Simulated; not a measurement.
Input and command of a calculation (plane waves; scalar-relativistic PAW potentials unless the input names others):

```yaml
crystal:
  lattice:
    - [-3.9979144325, 3.9979144325, 3.4856329145]
    - [3.9979144325, -3.9979144325, 3.4856329145]
    - [3.9979144325, 3.9979144325, -3.4856329145]
  atoms:
    - { symbol: Tl, position: [0.75, 0.25, 0.5], spin: 2.0 }
    - { symbol: Tl, position: [0.25, 0.75, 0.5] }
    - { symbol: Tl, position: [0.25, 0.25, 0.0] }
    - { symbol: Tl, position: [0.75, 0.75, 0.0] }
    - { symbol: S, position: [0.6703012338, 0.1703012338, 0.8406024675] }
    - { symbol: S, position: [0.1703012338, 0.3296987662, 0.5] }
    - { symbol: S, position: [0.3296987662, 0.8296987662, 0.1593975325] }
    - { symbol: S, position: [0.8296987662, 0.6703012338, 0.5] }
basis:
  ecutwfc: 420
kpoints:
  mp_grid: { grid: [6, 6, 6] }
hamiltonian:
  xc: pbe
scf:
  occupations: { method: gaussian, width: 0.02 }
  max_iter: 50
output:
  forces: true
  eigenvalues: true
  stress: true
relax:
  adjacent_minimum: "off"
  f_tol: 0.01
  max_steps: 80
  cell: { stress_tol: 0.05 }
```

```bash
dft run input.yaml --threads 1 --pin off --max-ram 2560MiB --backend cpu --events-out ev --progress --plain --runs-dir out
```

Problem. Will this input run?

Solution. The program refuses it, because of a moment without spin polarisation (crystal.atoms[0].spin: not typed → 2.0). Without that key it is accepted.

Abridged log:
```
Error: inconsistent input (magnetization.spin_polarized): false but per-atom `spin:`, `per_species`, `initial_magnetization`, `magnetic_field`, or `spin_locking` is set
```